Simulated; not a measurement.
Ru: the effect of functional

The system is Ru.

```
Ru
1.0
     2.65056    0.00000    0.00000
    -1.32528    2.29546    0.00000
     0.00000    0.00000    4.19449
Ru
2
Direct
  0.66667 0.33333 0.75000
  0.33333 0.66667 0.25000
```

The cell isn't the ideal one: volume scaled by 0.94.

Alike in all runs:

| Quantity | Value |
| --- | --- |
| Program | unnamed code |
| Task | single point |
| Potentials or basis | all-electron LAPW, scalar-relativistic |
| Basis error allowed | 0.001 eV/atom |
| k mesh | 11 × 11 × 6 |
| Occupations | fermi-dirac, width 0.05 eV |
| Spin | no spin polarisation |

| functional | cutoff | pressure (GPa) |
| --- | --- | --- |
| LDA | 293 eV (chosen from the basis error) | 10.0 |
| PBEsol | 294 eV (chosen from the basis error) | 16.6 |
| r2SCAN | 294 eV (chosen from the basis error) | ? |

Question: What does the run with functional r2SCAN give?

Answer: Pressure 21.6 GPa.

Timing: 3 timed runs behind this (inputs of 2 atoms) took 13 to 18 s of wall time each, on one thread of AMD EPYC 7R13 (Zen 3) or Intel Xeon Platinum 8559C (Emerald Rapids). The hosts were shared, and the program was a development build.
